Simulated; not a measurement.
Hf: band structure with r2SCAN

The system is Hf.

```xyz
1
Lattice="0.0000 2.2200 2.2200 2.2200 0.0000 2.2200 2.2200 2.2200 0.0000" Properties=species:S:1:pos:R:3 pbc="T T T"
Hf    0.0000    0.0000    0.0000
```

This isn't the form of Hf at room conditions, which is hcp.

```
Program             : unnamed code
Task                : band structure
Functional          : r2SCAN
Potentials or basis : all-electron LAPW, scalar-relativistic
Cutoff              : 211 eV (chosen from the basis error)
Basis error allowed : 0.001 eV/atom
k mesh              : 10 × 10 × 10
Occupations         : fermi-dirac, width 0.05 eV
Spin                : no spin polarisation
```

| Quantity | Value |
| --- | --- |
| Pressure | 2.5 GPa |
| Band gap along the path | none (metal or under the smearing width) |

Levels at the corners of the path, in eV from the Fermi level:
```csv
point,band 14,band 15,band 16,band 17,band 18,band 19,band 20,band 21,band 22
Γ,-11.75,-11.75,-11.75,-7.62,1.59,1.59,1.59,4.67,4.67
X,-11.79,-11.79,-11.77,-3.43,-2.27,2.62,6.91,7.43,7.43
W,-11.80,-11.79,-11.77,-1.90,-0.43,-0.43,2.88,7.44,10.04
K,-11.80,-11.78,-11.77,-2.32,-1.55,0.86,4.41,6.39,7.37
Γ,-11.75,-11.75,-11.75,-7.62,1.59,1.59,1.59,4.67,4.67
L,-11.78,-11.78,-11.75,-3.80,0.49,1.39,1.39,6.82,6.82
U,-11.80,-11.78,-11.77,-2.32,-1.55,0.86,4.41,6.39,7.37
W,-11.80,-11.79,-11.77,-1.90,-0.43,-0.43,2.88,7.44,10.04
```

Wall time 8.2 s on 1 thread of Intel(R) Xeon(R) Platinum 8488C (Sapphire Rapids), on a shared host, peak memory 0.36 GiB.

Caveat: spin-orbit coupling is left out, which moves the levels of the heavy elements.
